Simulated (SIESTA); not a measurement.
The system is ThSb.

```
CELL_PARAMETERS angstrom
0.00000 3.15900 3.15900
3.15900 0.00000 3.15900
3.15900 3.15900 0.00000
ATOMIC_POSITIONS crystal
Th 0.00000 0.00000 0.00000
Sb 0.50000 0.50000 0.50000
```

```yaml
Program: SIESTA 5.4.2
Task: relaxation of cell and atoms
Functional: revPBE
Potentials_or_basis: PseudoDojo 0.4 standard with unnamed-code NC actinides (PBE files)
Basis: DZP (energy shift 0.003 Ry; two zetas on semicore shells)
Grid_cutoff: 800 Ry
Energy_shift: 0.003 Ry
k_mesh: 5 × 5 × 5
Occupations: fermi-dirac, width 0.05 eV
Spin: no spin polarisation
```

At the start: pressure 8.2 GPa; volume 31.52 Å³/atom.

Task: Where does the relaxation end?

Result: Over 5 steps the energy falls by 72.7 meV/atom and the volume is 34.53 Å³/atom (+9.5 %); space group Fm-3m (No. 225, to 0.05 Å).

Step by step:
| step | energy change (eV) | largest force (eV/Å) | pressure (GPa) | volume (Å³) |
| --- | --- | --- | --- | --- |
| 1 | 0.0000 | 0.0000 | 8.25 | 63.05 |
| 2 | -0.0910 | 0.0000 | 4.62 | 65.26 |
| 3 | -0.1453 | 0.0000 | 0.13 | 68.90 |
| 4 | -0.1008 | 0.0000 | -3.22 | 72.99 |
| 5 | -0.1454 | 0.0000 | -0.05 | 69.05 |

Final structure:
```
Th Sb
1.0
     0.00012    3.25628    3.25628
     3.25628    0.00012    3.25628
     3.25628    3.25628    0.00012
Th Sb
1 1
Direct
  0.00000 0.00000 0.00000
  0.50000 0.50000 0.50000
```

Caveat: short orbitals over semicore shells can move pressures by several GPa; the potentials were made for another functional, which shifts forces and pressure; the basis of atomic orbitals isn't converged, which shifts pressures, moduli and gaps.

Run time: the revPBE cell relaxation behind this (2 atoms in its input) took 5.5 min on one thread of Arm Neoverse V1. Launch command: `siesta ThSb.fdf > ThSb.out 2>&1`. The host was shared with other jobs, which can slow a run.
